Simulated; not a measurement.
## Ta2O5: strain energy, fitted

Ta2O5, Cmmm, a = 3.838 Å, b = 13.034 Å, c = 3.858 Å. The structure is a Materials Project entry; whether it is the stable form wasn't checked. The program: r2SCAN, PAW, 500 eV, Γ-centred 6×6×4 mesh on 7 atoms, Gaussian smearing 0.02 eV; no spin polarisation. Series: biaxial strain in the a-b plane, c and atoms relaxed; x is the strain in per cent. The axes a, b, c are those of the computed cell (3.838, 3.858, 6.794 Å), along [1 0 0], [0 0 1], [-1 -1 0] of the cell named above. y is the free energy over the unstrained cell, V0 = 13.785 Å³/atom.

```
x (%) y (meV/atom)
 -3.0         34.08
 -1.5             ?
  0.0          0.00
  1.5         10.11
  3.0         39.03
```

Question: Fit y = c2 x² + c3 x³ to the other rows, turn c2 into a modulus, and predict the missing energy.

Answer: Least squares on the rows shown. y = 4.0705 x² + 0.093141 x³. In eV per unit strain² c2 is 40.70; M is the biaxial modulus (E = M V0 ε²): 40.70 × 160.2 / (13.785) = 473 GPa. At x = -1.5 the fit asked for gives 8.84 meV/atom. The run gave 10.83 meV/atom, so the fit is 1.99 meV/atom too low, 5.1 % of the span of the series, against an rms of 0.37 meV/atom on the fitted rows. With a term in x⁴ added, a fit to the same known rows (none to spare) predicts 9.49 meV/atom, which recovers part of the miss; the known rows don't hold the rest.

Spin–orbit coupling is left out, which can shift energies with elements as heavy as these.

Timing: 10 of the runs behind this (inputs of 7 atoms) took 18 s to 5.3 min of wall time each (median 53 s), on 2 threads of Arm Neoverse V1. Of these: r2SCAN single point, 18 s; r2SCAN cell relaxation (4 runs), 71 s to 5.3 min each. This isn't a like-for-like benchmark. The hosts were shared with other jobs. The program was a development build.
